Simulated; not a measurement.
Runs of the program on TlBr. Symmetry: Pm-3m, No. 221, cubic system. Conventional cell: a = 3.980 Å, b = 3.980 Å, c = 3.980 Å, α = 90.00°, β = 90.00°, γ = 90.00°. Around Tl (site symmetry m-3m) lie 8 Br at 3.45 Å. Br (site symmetry m-3m) is surrounded by 8 Tl at 3.45 Å.

| task | level | spin | cell | k mesh | smearing | points for each segment of the path | gap on the mesh (eV) | pressure (GPa) |
| --- | --- | --- | --- | --- | --- | --- | --- | --- |
| band structure | LDA | off | as given | 7 × 7 × 7 | fermi-dirac 0.05 eV | 14 | - | (a) |
| relaxation of cell and atoms | PBE | off | relaxed | 7 × 7 × 7 | fermi-dirac 0.05 eV | - | 2.37 | 0.0 |
| band structure | PBE | off | as given | 7 × 7 × 7 | fermi-dirac 0.05 eV | 14 | - | 1.2 |
| band structure | PBE | SOC, no magnetisation | as given | 5 × 5 × 5 | fermi-dirac 0.05 eV | 14 | - | 1.0 |
| single point | PBE | off | as given | 7 × 7 × 7 | gaussian 0.011 eV | - | 2.29 | 1.2 |

Alike in all rows: potentials or basis built-in PAW; cutoff (eV) 420.

**Question.** Fill in the values left out.

**Answer.** (a) -2.7.

Caveats: spin-orbit coupling is left out, which moves the levels of the heavy elements (some runs); odd divisions of the mesh miss points on the zone boundary, where band edges often lie, so the gap on the mesh can be too wide (some runs); spin-orbit coupling is left out, which as a rule narrows the gap of such compounds by several tenths of an eV (some runs); the PAW data sets come from PBE, with cores solved anew for the run's functional, which leaves a small shift of forces and pressure (some runs); the plane-wave basis is chosen anew once the cell has moved, so the energies of steps on either side of that aren't comparable (some runs).

A k mesh can miss the band edges, and rows without SOC leave out spin-orbit coupling on Br, Tl.

Wall-clock times with 2 atoms in the input: PBE single point, 0.71 s; PBE band structure, 1.7 s; LDA band structure, 2.1 s; PBE cell relaxation, 2.7 s; PBE band structure with spin-orbit coupling, 9.1 s. They ran on 2 threads of Arm Neoverse V2. Launch command: `dft run input.yaml --threads 2 --pin off --max-ram 5632MiB --backend cpu --events-out ev --progress --plain --runs-dir out`. This isn't a like-for-like benchmark. The hosts were shared, and the program was a development build.
